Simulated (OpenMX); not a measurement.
Wanted: the native input for an OpenMX 3.8.5 run.

- Task: single point
- Functional: PBE
- Potentials or basis: OpenMX 2013 PBE set, Sn7.0-s3p2d2, As7.0-s3p2d2, grid cutoff 700 Ry
- k mesh: 7 × 7 × 7
- Occupations: fermi-dirac, width 0.05 eV
- Spin: no spin polarisation
- Mixing scheme: rmm-diisk
- SCF threshold: 1e-08 Ha
- Solver: band
- Max SCF cycles: 100

The system is SnAs.

```xyz
2
Lattice="0.0000 2.8405 2.8405 2.8405 0.0000 2.8405 2.8405 2.8405 0.0000" Properties=species:S:1:pos:R:3 pbc="T T T"
Sn    0.0000    0.0000    0.0000
As    2.8405    2.8617    2.8617
```

The cell isn't the ideal one: atom 2 moved by [0.0, 0.0212, 0.0212] A.

The input as run:

SnAs.dat

```
System.CurrrentDirectory             ./
System.Name                          SnAs
DATA.PATH                            ./DFT_DATA13
level.of.stdout                      1
level.of.fileout                     0
Species.Number                       2
<Definition.of.Atomic.Species
  Sn  Sn7.0-s3p2d2           Sn_PBE13
  As  As7.0-s3p2d2           As_PBE13
Definition.of.Atomic.Species>

Atoms.Number                         2
Atoms.SpeciesAndCoordinates.Unit     FRAC
<Atoms.SpeciesAndCoordinates
    1  Sn    0.0000000000    0.0000000000    0.0000000000   7.000  7.000
    2  As    0.5074681230    0.5000000000    0.5000000000   7.500  7.500
Atoms.SpeciesAndCoordinates>

Atoms.UnitVectors.Unit               Ang
<Atoms.UnitVectors
     0.0000000000    2.8405000000    2.8405000000
     2.8405000000    0.0000000000    2.8405000000
     2.8405000000    2.8405000000    0.0000000000
Atoms.UnitVectors>

scf.XcType                           GGA-PBE
scf.SpinPolarization                 off
scf.ElectronicTemperature            580.226
scf.energycutoff                     700.0
scf.maxIter                          100
scf.EigenvalueSolver                 band
scf.Kgrid                            7 7 7
scf.Mixing.Type                      rmm-diisk
scf.Init.Mixing.Weight               0.05
scf.Min.Mixing.Weight                0.001
scf.Max.Mixing.Weight                0.3
scf.Mixing.History                   25
scf.Mixing.StartPulay                8
scf.criterion                        1.0e-8
MD.Type                              nomd
scf.fixed.grid                       0.000000000000 0.000000000000 0.000000000000
```

Potentials or basis: OpenMX 2013 PBE set, Sn7.0-s3p2d2, As7.0-s3p2d2, grid cutoff 700 Ry.

The run is started by

```console
$ openmx SnAs.dat -nt 1 > SnAs.std
```

Results of the run:

```json
{
 "Largest force": "0.094 eV/Å",
 "Band gap on the k mesh": "none (metal or under the smearing width)",
 "Mulliken charges": "Sn +0.55; As -0.55 e"
}
```

Caveat: Mulliken charges move with the basis; the basis of atomic orbitals isn't converged, which shifts pressures, moduli and gaps.

It took 2.2 min on 1 thread of Intel(R) Xeon(R) Platinum 8488C (Sapphire Rapids), with other jobs on the host, peak memory 1.3 GiB.
